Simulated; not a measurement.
**Sn2Pt under changes of volume**

One of the cells (22.102 Å³/atom); the others are scaled copies at fixed shape and fractional positions:

```xyz
3
Lattice="0.0000 3.2125 3.2125 3.2125 0.0000 3.2125 3.2125 3.2125 0.0000" Properties=species:S:1:pos:R:3 pbc="T T T"
Pt    0.0000    0.0000    0.0000
Sn    4.8187    4.8187    4.8187
Sn    1.6062    1.6062    1.6062
```

```yaml
Program: an electronic-structure code
Functional: LDA
Potentials_or_basis: all-electron LAPW, scalar-relativistic
Cutoff: 245 eV (chosen from the basis error)
Basis_error_allowed: 0.002 eV/atom
k_mesh: 7 × 7 × 7
Occupations: fermi-dirac, width 0.05 eV
Spin: no spin polarisation
```

| volume (Å³/atom) | energy over the lowest point (meV/atom) | pressure (GPa) |
| --- | --- | --- |
| 20.776 | 24.33 | 7.2 |
| 21.218 | 8.47 | 4.2 |
| 21.660 | ? | ? |
| 22.102 | 0.00 | -0.9 |
| 22.544 | 5.62 | -3.0 |
| 22.986 | 16.81 | -4.9 |
| 23.428 | 32.89 | -6.5 |

Task: What does the run at 21.660 Å³/atom give?

Result: Energy over the lowest point 0.66 meV/atom; pressure 1.5 GPa.

Worked out: A Birch-Murnaghan fit of order 3 (a polynomial in V^(-2/3)) to the other rows has its minimum at 21.92 Å³/atom with B0 = V·E''(V) = 119 GPa and B' = 5.2. It gives 0.67 meV/atom at 21.660 Å³/atom, against the run's 0.66, and -dE/dV = 1.5 GPa, against 1.5.

Energies are extrapolated to zero smearing.

Cost: 7 timed runs behind this (LDA single point; inputs of 3 atoms) took 5.8 to 7.3 s of wall time each (median 6 s), on 2 threads of Arm Neoverse V2. Launch command: `dft run input.yaml --threads 2 --pin off --max-ram 8192MiB --backend cpu --events-out ev --progress --plain --runs-dir out`. The hosts were shared with other jobs. The program was a development build.
